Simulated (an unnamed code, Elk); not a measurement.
# MgRh: levels with and without spin–orbit coupling

```
Mg Rh
1.0
     3.09920    0.00000    0.00000
     0.00000    3.09920    0.00000
     0.00000    0.00000    3.09920
Mg Rh
1 1
Direct
  0.00000 0.00000 0.00000
  0.50000 0.50000 0.50000
```

Atom numbers follow the list: Mg1, Rh2.

The cell is COD entry 1539836, as deposited and not checked against the literature; nothing was relaxed.

Spin polarisation is left out, and whether a magnetic state lies lower isn't shown here.

Levels of theory: DFT, PBE, all-electron APW+lo, Dirac cores, scalar-relativistic bands (Elk 11.2.3 with local patches); DFT, PBE, all-electron APW+lo, Dirac cores, scalar-relativistic bands with second-variational spin-orbit coupling (Elk 11.2.3 with local patches).

Sampling and basis: a Γ-centred 11×11×11 k mesh, Fermi–Dirac smearing of 0.0272 eV, R·Kmax = 8 on the mean sphere radius, lmax = 10, no spin polarisation; local orbitals for empty d or f shells were added to the species files; the unnamed code's LAPW agrees with Elk's plain run of this crystal in finding no gap (where the two part, Elk's levels and gaps are left out).

Levels between -6 and 4 eV, each run counted from its own valence-band top where it has a gap, else its Fermi level. Scalar levels are listed once for both spins; with the coupling every spinor state is counted. Levels near the edges of the range can cross them.

(1) At Γ (0.000, 0.000, 0.000) the scalar-relativistic levels are -2.86 (×2), -0.17 (×3). What are they with spin–orbit coupling?

(2) At X (0.000, 0.500, 0.000) the scalar-relativistic levels are -4.10, -2.58, -2.36, -1.21 (×2), -0.02, 1.75. What are they with spin–orbit coupling?

(3) At R (0.500, 0.500, 0.500) the scalar-relativistic levels are -3.08 (×3), 0.79 (×2). What are they with spin–orbit coupling?

Answers

(1) -2.89 (×4), -0.26 (×4), -0.01 (×2).

(2) -4.12 (×2), -2.59 (×2), -2.39 (×2), -1.31 (×2), -1.15 (×2), -0.02 (×2), 1.74 (×2).

(3) -3.15 (×4), -3.00 (×2), 0.78 (×4).

Wall-clock times with 2 atoms in the input: unnamed code, 25 s on one thread (processor not recorded). The times give a sense of scale. Some hosts were shared with other jobs. The unnamed code was a development build.
